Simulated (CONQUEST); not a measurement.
# PbS (Galena) under changes of volume

One of the cells (26.086 Å³/atom); the others are scaled copies at fixed shape and fractional positions:

```
Pb S
1.0
     4.19420    0.00000    0.00000
     0.00000    4.19420    0.00000
     0.00000    0.00000    5.93150
Pb S
2 2
Cartesian
  0.0000 0.0000 0.0000
  2.0971 2.0971 2.9657
  0.0000 0.0000 2.9657
  2.0971 2.0971 0.0000
```

- Program: CONQUEST 1.3
- Functional: PBE
- Potentials or basis: PseudoDojo NC PBE, DZP, grid of 40 × 40 × 60 points
- k mesh: 6 × 6 × 5
- Occupations: fermi-dirac, width 0.05 eV
- Spin: no spin polarisation

```csv
volume (Å³/atom),energy over the lowest point (meV/atom),pressure (GPa)
24.521,58.55,7.4
25.042,37.36,5.6
25.564,21.50,4.2
26.086,10.18,2.8
26.607,3.10,1.6
27.129,0.00,0.4
27.651,?,?
```

Question: What does the run at 27.651 Å³/atom give?

Answer: Energy over the lowest point 0.38 meV/atom; pressure -0.6 GPa.

Worked out: A Birch-Murnaghan fit of order 3 (a polynomial in V^(-2/3)) to the other rows has its minimum at 27.33 Å³/atom, just outside them, with B0 = V·E''(V) = 54 GPa and B' = 4.0. It gives 0.32 meV/atom at 27.651 Å³/atom, against the run's 0.38, and -dE/dV = -0.6 GPa, against -0.6.

Energies are extrapolated to zero smearing.

Caveats: the basis of atomic orbitals isn't converged, which shifts pressures, moduli and gaps; the run breaks the cell's symmetry a little (some runs).

Time and hardware: 7 timed runs behind this (PBE equation of state) needed 23 to 26 s of wall time each (median 25 s), on one thread of AMD EPYC 9B45 (Zen 5). Launch command: `Conquest`. The hosts were shared with other jobs, which can slow a run.
